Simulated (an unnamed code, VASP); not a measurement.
**One calculation of HgSe, two programs**

```xyz
2
Lattice="0.0000 3.0760 3.0760 3.0760 0.0000 3.0760 3.0760 3.0760 0.0000" Properties=species:S:1:pos:R:3 pbc="T T T"
Hg    0.0000    0.0000    0.0000
Se    4.6139    4.6139    4.6139
```

Change from the starting cell: volume scaled by 1.04, crystal datasets.

Alike in both runs: task electric field gradients; functional PBE; k mesh 8 × 8 × 8; occupations fermi-dirac, width 0.01 eV; no spin polarisation.

|  | VASP | unnamed code |
| --- | --- | --- |
| version | VASP 6.6.1 | unnamed code |
| potentials or method | VASP PAW PBE potentials, release 64 (Hg, Se), cutoff 520 eV | all-electron PAW with datasets made for the crystal, scalar-relativistic |

|  | VASP | unnamed code | unnamed code less VASP |
| --- | --- | --- | --- |
| pressure (GPa) | 2.8 | 2.5 | -0.25 |
| Vzz of the field gradient on the site that differs most (V/Å²) | 0.0 | 0.0 | 0.00 |

The unnamed code ran all-electron here, so the differences hold the error of VASP's frozen core and of both bases. The unnamed code warned: «gradients_without_spin_orbit».

The runs have no spin-orbit coupling, so splittings on Hg are missing.

How long it took:

- unnamed code: 12 s of wall time on 1 thread of an Arm Neoverse N1, started by `dft run input.yaml --threads 1 --pin off --max-ram 3072MiB --backend cpu --events-out ev --progress --plain --runs-dir out`.

Each time is that of a single run on a shared host, so it is rough. A run may also have computed things that aren't shown. The unnamed code was a development build.
